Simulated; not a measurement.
# ZrOs: course of a relaxation

These are results of DFT PBE, scalar-relativistic, plane waves, PAW, not measurements. Settings: 420 eV cutoff, 18×18×10 k-mesh, Gaussian smearing of 0.10 eV, no spin polarisation.

What was changed in IrOs: Ir → Zr on all its sites, cell and atoms relaxed.

Spin–orbit coupling is left out, which can shift energies with elements as heavy as these.

Input:

```yaml
crystal:
  lattice:
    - [2.974099015, 0.0, 0.0]
    - [-1.4870495075, 2.5756453004, 0.0]
    - [0.0, 0.0, 4.7369489265]
  atoms:
    - { symbol: Os, position: [0.3333333333, 0.6666666667, 0.0] }
    - { symbol: Zr, position: [0.6666666667, 0.3333333333, 0.5] }
basis:
  ecutwfc: 420
kpoints:
  mp_grid: { grid: [18, 18, 10] }
hamiltonian:
  xc: pbe
scf:
  occupations: { method: gaussian, width: 0.1 }
output:
  forces: true
  stress: true
  eigenvalues: true
relax:
  adjacent_minimum: "off"
  f_tol: 0.01
  max_steps: 60
  cell: { stress_tol: 0.1 }
```

F is the free energy. Steps run on the plane waves of an earlier cell, but the last one, and at times one on the way, on a freshly chosen basis, so a repeated geometry can differ a little in energy.

Steps:

```tsv
step	F − F(1) (eV)	largest force component (eV/Å)	V (Å³/atom)	P (GPa)
1	0.0000	0.000	18.143	-5.65
2	-0.1089	0.000	17.254	4.98
3	-0.1793	0.000	17.698	3.95
4	-0.1881	0.000	18.115	-1.10
5	-0.1890	0.000	18.019	0.03
6	-0.1891	0.000	18.019	0.03
```

Relaxed structure:

```
CELL_PARAMETERS angstrom
3.10118 0.00000 0.00000
-1.55059 2.68570 0.00000
0.00000 0.00000 4.32678
ATOMIC_POSITIONS crystal
Os 0.33333 0.66667 0.00000
Zr 0.66667 0.33333 0.50000
```

The structure is hexagonal, space group P-6m2 (No. 187). The conventional cell has a = 3.101 Å, b = 3.101 Å, c = 4.327 Å, α = 90.00°, β = 90.00°, γ = 120.00°. Os (site symmetry -6m2) is surrounded by 6 Zr at 2.81 Å and 6 Os at 3.10 Å. Zr (site symmetry -6m2) has 6 Os at 2.81 Å and 6 Zr at 3.10 Å as nearest neighbours.

The run converged. The run took roughly 100 core-seconds.